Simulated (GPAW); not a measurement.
Runs of GPAW 26.7.0 on PbI2. Symmetry: P-3m1, No. 164, trigonal system. The conventional cell has a = 4.555 Å, b = 4.555 Å, c = 6.977 Å, α = 90.00°, β = 90.00°, γ = 120.00°. Around Pb (site symmetry -3m) lie 6 I at 3.21 Å. I (site symmetry 3m) has 3 Pb at 3.21 Å as nearest neighbours. 

| task | level | potentials or basis | k mesh | cutoff (eV) | smearing | maxiter | convergence | response ecut | response k mesh | response bands | gap on the mesh (eV) | pressure (GPa) | largest force (eV/Å) |
| --- | --- | --- | --- | --- | --- | --- | --- | --- | --- | --- | --- | --- | --- |
| single point | LDA | the program's PAW data sets (release 1.2.1) made for this functional, pw | 6 × 6 × 3 | 450 | fermi-dirac 0.05 eV | 120 | default | - | - | - | 2.18 | -1.3 | 0.07 |
| dielectric tensor | LDA | the program's PAW data sets (release 1.2.1) made for this functional, pw | 6 × 6 × 3 | 450 | fermi-dirac 0.001 eV | 150 | - | 80 eV | 13 × 13 × 8 | 44 | 2.18 | - | - |
| band structure | LDA | the program's PAW data sets (release 1.2.1) made for this functional, pw | 6 × 6 × 3 | 600 | fermi-dirac 0.05 eV | 150 | - | - | - | - | 2.18 | (a) | 0.07 |
| single point | PBEsol | PAW data sets generated in the run's folder for this functional, pw | 7 × 7 × 4 | 600 | fermi-dirac 0.05 eV | 150 | - | - | - | - | 2.10 | 0.0 | - |
| band structure | PBEsol | PAW data sets generated in the run's folder for this functional, pw | 6 × 6 × 3 | 600 | fermi-dirac 0.05 eV | 150 | - | - | - | - | 2.26 | 0.0 | - |

Alike in all rows: no spin polarisation; cell as given.

**Question.** Fill in the values left out.

**Answer.** (a) -1.1.

Caveats: spin-orbit coupling is left out, which as a rule narrows the gap of such compounds by several tenths of an eV; an odd mesh through Γ misses points on the zone boundary, where band edges often lie (some runs); the mesh misses the band edges, which the band path finds closer together (some runs); this functional lacks dispersion, which binds the layers, so the pressure and a relaxed spacing across them are unreliable (some runs); the cutoff is short for stress and forces, so pressures can be off by a GPa or more (some runs); the long-wavelength limit can be off by a per cent or two (some runs).

A k mesh can miss the band edges, and the runs leave out spin-orbit coupling on I, Pb.

Runs at the PBE level aren't shown here.

Cost: 5 timed runs behind this (inputs of 3 atoms) took 17 s to 14 min of wall time each (median 6 min), on one thread of various AMD EPYC, Arm Neoverse and Intel Xeon processors. Of these: LDA single point, 17 s; PBEsol single point, 41 s; LDA band structure, 6 min; PBEsol band structure, 6.7 min. Each time covers all that its run computed. The hosts were shared with other jobs.
